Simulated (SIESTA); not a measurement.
Something may be wrong with this SIESTA 5.4.2 calculation of ZnNi.

Contents of ZnNi.fdf:

```
SystemName                      ZnNi
SystemLabel                     ZnNi
NumberOfSpecies                 2
NumberOfAtoms                   2
%block ChemicalSpeciesLabel
  1  30 Zn
  2  28 Ni
%endblock ChemicalSpeciesLabel

LatticeConstant                 1.0 Ang
%block LatticeVectors
     2.9083000000     0.0000000000     0.0000000000
     0.0000000000     2.9083000000     0.0000000000
     0.0000000000     0.0000000000     2.9083000000
%endblock LatticeVectors
AtomicCoordinatesFormat         Fractional
%block AtomicCoordinatesAndAtomicSpecies
     0.5000000000     0.5000000000     0.5000000000  1  Zn
     0.0000000000     0.0000000000     0.0000000000  2  Ni
%endblock AtomicCoordinatesAndAtomicSpecies

%block kgrid.MonkhorstPack
    7   0   0  0.0
    0   7   0  0.0
    0   0   7  0.0
%endblock kgrid.MonkhorstPack
XC.Functional                   GGA
XC.Authors                      PBE96
PAO.BasisSize                   DZDP
PAO.EnergyShift                 0.002 Ry
Mesh.Cutoff                     1200 Ry
Spin                            polarized
%block DM.InitSpin
    1   0.000
    2   1.000
%endblock DM.InitSpin
DFTU.ProjectorGenerationMethod  2
%block DFTU.Proj
  Ni 1
  n=3 2
  3.00 0.00
  2.3 0.15
%endblock DFTU.Proj
DFTU.FirstIteration             true
OccupationFunction              FD
ElectronicTemperature           0.05 eV
MaxSCFIterations                60
SCF.MustConverge                false
SCF.Mixer.Method                Pulay
SCF.Mixer.Weight                0.1
SCF.Mixer.History               10
SCF.DM.Tolerance                1.0e-05
SCF.H.Tolerance                 1.0e-04 eV
WriteForces                     true
Charge.Mulliken                 end
MD.TypeOfRun                    FC
FC.First                        1
FC.Last                         2
FC.Displacement                 0.04 Bohr
```

Potentials or basis: PseudoDojo 0.4 standard (LDA files), DZDP (energy shift 0.002 Ry).

Launch:

```sh
$ siesta ZnNi.fdf > ZnNi.out 2>&1
```

ZnNi.out:

```text
Version         : 5.4.2

                           ***********************
                           *  WELCOME TO SIESTA  *
                           ***********************

 NOTE: Siesta V5 introduces some new defaults for basis-set generation
 NOTE: which might lead to slightly different numerical results.
 NOTE: Please see the manual for full details and compatibility measures.

[... 134 lines left out ...]
read_vps: Pseudo-core for xc-correction

xc_check: Exchange-correlation functional:
xc_check: GGA PBE96
xc_check: WARNING: Pseudopotential generated with LDA PW92 functional
GGAXC: Unknown author PBE96
Stopping Program from Node:    0
GGAXC: Unknown author PBE96
Stopping Program from Node:    0

Program received signal SIGABRT: Process abort signal.

Backtrace for this error:
```

Question: What happened, and what is wrong with the input?

Answer: The input was rejected before any iteration. The input holds a flaw that was put in on purpose: unknown functional (XC.Mix = left out; XC.Functional = GGA; XC.Authors = PBE96).

The LDA+U phonon run behind this lasted 0.06 s of wall time on one thread of Arm Neoverse V1. The host was shared with other jobs, which can slow a run.
